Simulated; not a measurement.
# InBi: the effect of target pressure

Crystal: InBi.

```
Bi In
1.0
     4.95890    0.00000    0.00000
     0.00000    4.95890    0.00000
     0.00000    0.00000    4.83960
Bi In
2 2
Direct
  0.50000 0.00000 0.60820
  0.00000 0.50000 0.39180
  0.50000 0.50000 0.00000
  0.00000 0.00000 0.00000
```

Alike in all runs:

| Quantity | Value |
| --- | --- |
| Program | unnamed code |
| Task | relaxation of cell and atoms |
| Functional | PBEsol |
| Potentials or basis | built-in PAW |
| Cutoff | 420 eV (not typed: the program's choice for these potentials) |
| k mesh | 6 × 6 × 6 |
| Occupations | fermi-dirac, width 0.05 eV |
| Spin | no spin polarisation |

Each run relaxes the cell or the atoms first.

| target pressure | relaxed volume (Å³/atom) |
| --- | --- |
| 0 GPa | 29.17 |
| 2 GPa | 27.85 |
| 5 GPa | 26.48 |
| 10 GPa | 24.86 |
| 20 GPa | 22.71 |
| 30 GPa | ? |

Question: What does the run with target pressure 30 GPa give?

Answer: Relaxed volume 21.23 Å³/atom.

Worked out: In Murnaghan's law V^(-B') rises as a straight line in P. The other rows fit best with B' = 4.8, V0 = 29.13 Å³/atom and B0 = 42 GPa, which gives 21.34 Å³/atom at 30 GPa, against the run's 21.23.

Caveats: the plane-wave basis is chosen anew once the cell has moved, so the energies of steps on either side of that aren't comparable; the PAW data sets come from PBE, with cores solved anew for the run's functional, which leaves a small shift of forces and pressure; the volume moved by over 15 % (some runs).

Timing: 6 timed runs behind this (PBEsol cell relaxation; inputs of 4 atoms) took 40 to 96 s of wall time each (median 78 s), on 2 threads of Intel Xeon at 2.5 GHz (Skylake/Cascade Lake). Launch command: `dft run input.yaml --threads 2 --pin off --max-ram 5632MiB --backend cpu --events-out ev --progress --plain --runs-dir out`. The hosts were shared, and the program was a development build.
